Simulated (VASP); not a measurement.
Set up this calculation in VASP 6.6.1, as the native input.

```yaml
Task: band structure
Functional: SCAN
Potentials_or_basis: VASP PAW PBE potentials, release 64 (Si, F)
Cutoff: 520 eV
k_mesh: 5 × 5 × 3
Occupations: fermi-dirac, width 0.05 eV
Spin: no spin polarisation
Further_INCAR_settings: ALGO = Normal; EDIFF = 1e-06; NBANDS = 43
```

The structure of SiF4 lies in POSCAR:

```
SiF4
1.0
   -2.7050000000      2.7050000000      2.7050000000
    2.7050000000     -2.7050000000      2.7050000000
    5.4100000000      5.4100000000      0.0000000000
Si F
2 8
Direct
    0.9240857800      0.0007342500      0.9763758400
    0.4240857800      0.5007342500      0.4763758400
    0.1909785500      0.1718164400      0.1779060400
    0.6909785500      0.6718164400      0.6779060400
    0.6749785500      0.9998164400      0.0059060400
    0.1749785500      0.4998164400      0.5059060400
    0.6909785500      0.6718164400      0.3339060400
    0.1909785500      0.1718164400      0.8339060400
    0.0189785500      0.6558164400      0.0059060400
    0.5189785500      0.1558164400      0.5059060400
```

The cell isn't the ideal one: atoms moved 0.5 Å in one direction.

The input as run:

INCAR

```
PREC     = Accurate       # precision mode
ENCUT    = 520            # plane-wave cutoff, eV
EDIFF    = 1E-6           # SCF threshold, eV
ISMEAR   = -1             # smearing method
SIGMA    = 0.05           # smearing width, eV
LREAL    = False          # projectors in reciprocal space
LASPH    = True           # aspherical terms in the spheres
NELM     = 60             # most SCF steps
ALGO     = Normal         # electronic algorithm
ISIF     = 2              # what is computed and relaxed
LWAVE    = False          # write WAVECAR
LCHARG   = False          # write CHGCAR
METAGGA  = SCAN           # meta-GGA
LMIXTAU  = True         
NBANDS   = 43             # bands
```

KPOINTS

```
Automatic mesh
0
Gamma
  5 5 3
```

KPOINTS_OPT

```
path GXSRAZGYX1A1TY,ZT
10
line-mode
reciprocal
 0.0000000000  0.0000000000  0.0000000000  G
 0.3750000000  0.3750000000  0.0000000000  X

 0.3750000000  0.3750000000  0.0000000000  X
 0.0000000000  0.5000000000  0.0000000000  S

 0.0000000000  0.5000000000  0.0000000000  S
 0.0000000000  0.5000000000  0.5000000000  R

 0.0000000000  0.5000000000  0.5000000000  R
 0.3750000000  0.3750000000  0.5000000000  A

 0.3750000000  0.3750000000  0.5000000000  A
 0.0000000000  0.0000000000  0.5000000000  Z

 0.0000000000  0.0000000000  0.5000000000  Z
 0.0000000000  0.0000000000  0.0000000000  G

 0.0000000000  0.0000000000  0.0000000000  G
-0.5000000000  0.5000000000  0.0000000000  Y

-0.5000000000  0.5000000000  0.0000000000  Y
-0.3750000000  0.6250000000  0.0000000000  X1

-0.3750000000  0.6250000000  0.0000000000  X1
-0.3750000000  0.6250000000  0.5000000000  A1

-0.3750000000  0.6250000000  0.5000000000  A1
-0.5000000000  0.5000000000  0.5000000000  T

-0.5000000000  0.5000000000  0.5000000000  T
-0.5000000000  0.5000000000  0.0000000000  Y

 0.0000000000  0.0000000000  0.5000000000  Z
-0.5000000000  0.5000000000  0.5000000000  T
```

Potentials or basis: VASP PAW PBE potentials, release 64 (Si, F).

The run is started by

```sh
$ cat potpaw_PBE.64/Si/POTCAR potpaw_PBE.64/F/POTCAR > POTCAR
$ mpirun -np 1 vasp_std > vasp.out
```

It gave:

- Pressure: 15.7 GPa
- Largest force: 46.907 eV/Å
- Band gap on the k mesh: 5.35 eV
- Band gap along the path: 5.34 eV

Caveat: the PAW data sets were made with another functional, which shifts forces and pressure a little.

Run time: 20 min on 1 thread of Intel(R) Xeon(R) Platinum 8488C (Sapphire Rapids) (shared host), peak memory 0.49 GiB.
